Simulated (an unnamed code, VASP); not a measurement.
## SiRu: VASP beside the unnamed code

```
Si Ru
1.0
     2.91612    0.00000    0.19130
     0.00000    2.91612    0.00000
     0.19130    0.00000    2.91612
Si Ru
1 1
Direct
  0.50000 0.50000 0.50000
  0.00000 0.00000 0.00000
```

Change from the starting cell: strain +0.1312 x Voigt [0, 0, 0, 0, 1, 0], atoms carried along.

Alike in both runs: task single point; functional LDA; k mesh 16 × 16 × 16; occupations gaussian, width 0.15 eV; no spin polarisation.

|  | VASP | unnamed code |
| --- | --- | --- |
| version | VASP 6.6.1 | unnamed code |
| potentials or method | VASP PAW LDA potentials, release 64 (Si, Ru_pv) | scalar-relativistic, plane waves, PAW |
| plane-wave cutoff (eV) | 520 | 420 |
| valence electrons in the cell | 18 | 20 |

|  | VASP | unnamed code | unnamed code less VASP |
| --- | --- | --- | --- |
| gap on the k mesh at the Fermi level (eV) | none | none | - |
| pressure (GPa) | -0.7 | -1.4 | -0.66 |
| largest component of the traceless stress (GPa) | 13.44 | 13.25 | -0.192 |

A gap of «none» marks a metal or a gap that the smearing closes. The two sets of potentials don't hold the same shells in valence.
